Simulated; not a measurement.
The calculation used DFT PBE, scalar-relativistic, plane waves, PAW. All cells share a 420 eV cutoff and Γ-centred k meshes spaced at most about 0.3 Å⁻¹ (about 0.25 or finer for metals, 2π included). No spin polarisation.

All energies are static (0 K, no zero-point motion).

Problem. Which of these relaxed structures of V₂N is the lowest in energy?
A.

Space group P-31m (No. 162). a = 4.901 Å, b = 4.901 Å, c = 4.536 Å, α = 90.00°, β = 90.00°, γ = 120.00°
```csv
atom,site,symmetry,x,y,z
V,6k,..m,0.6644,0.0000,0.7530
N,1a,-3.m,0.0000,0.0000,0.0000
N,2d,3.2,0.3333,0.6667,0.5000
```

B.

Space group P-3m1 (No. 164). a = 2.882 Å, b = 2.882 Å, c = 4.422 Å, α = 90.00°, β = 90.00°, γ = 120.00°
| atom | site | symmetry | x | y | z |
| --- | --- | --- | --- | --- | --- |
| V | 2d | 3m. | 0.6667 | 0.3333 | 0.2493 |
| N | 1a | -3m. | 0.0000 | 0.0000 | 0.0000 |

Solution. A. The other, B, lies 64 meV/atom higher. Forms: A P-31m; B anti-cadmium iodide type, P-3m1. Counting N atoms around V (those within 1.25 times the shortest such distance or 1.15 times the sum of covalent radii): A has V 3; B has V 3. Origin: A, reached from a Materials Project cell; B, invented, then shaken at random and relaxed again. Shaken at random and relaxed again, A came back.

A magnetic state wasn't ruled out in cells without spin, among them P-31m, P-3m1. Cells without such a test can be saddle points. Some structure types and database cells were kept out of the candidates from the start, so a known form may be missing.
